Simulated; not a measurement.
MnAu (Pm-3m); no U.

```
CELL_PARAMETERS angstrom
3.20776 0.00000 0.00000
0.00000 3.20776 0.00000
0.00000 0.00000 3.20776
ATOMIC_POSITIONS crystal
Mn 0.50000 0.50000 0.50000
Au 0.00000 0.00000 0.00000
```

Geometry: a structure from the Materials Project; nothing is relaxed.

Functional, mesh and filling: PBE, 9×9×9 k mesh, Fermi–Dirac smearing of 0.03 eV. LAPW is all-electron LAPW. Site moments are integrated in spheres about the atoms. Start moments (μB): Mn1 4.

Iteration by iteration:

```
iteration  Harris–Foulkes energy less the last (meV)  density residual (eV)  M (μB)  ∫|m| (μB)
        1                                   -904.104                1.2e+00  4.0703     4.1275
        2                                    -56.677                2.4e-02  4.1627     4.2546
        3                                    -11.006                2.6e-02  4.1735     4.2734
        4                                    -23.965                7.3e-03  4.1372     4.2652
        5                                      0.111                2.7e-03  4.1623     4.2956
        6                                      0.084                1.6e-03  4.1615     4.2975
        7                                     -0.004                9.3e-05  4.1615     4.3003
        8                                      0.002                7.8e-06  4.1626     4.3009
        9                                      0.000                1.1e-06  4.1630     4.3009
       10                                      0.000                5.0e-08  4.1631     4.3010
       11                                      0.000                2.8e-09  4.1631     4.3010
```

Site moments (μB): Mn1 4.02, Au2 0.09. Cell moment 4.16 μB.

Spin–orbit coupling is left out although heavy atoms are present. None of this fixes the real material's magnetic order: only patterns that fit the cell were computed, at zero temperature, with a functional that can overstate moments.

Timing: the run behind this (2 atoms in its input) took 36 s on one thread of Arm Neoverse V1, with a peak memory of 0.47 GiB. Launch command: `dft run input.yaml --threads 1 --pin off --max-ram 3072MiB --backend cpu --events-out ev --progress --plain --runs-dir out`. The host was shared with other jobs. The program was a development build.
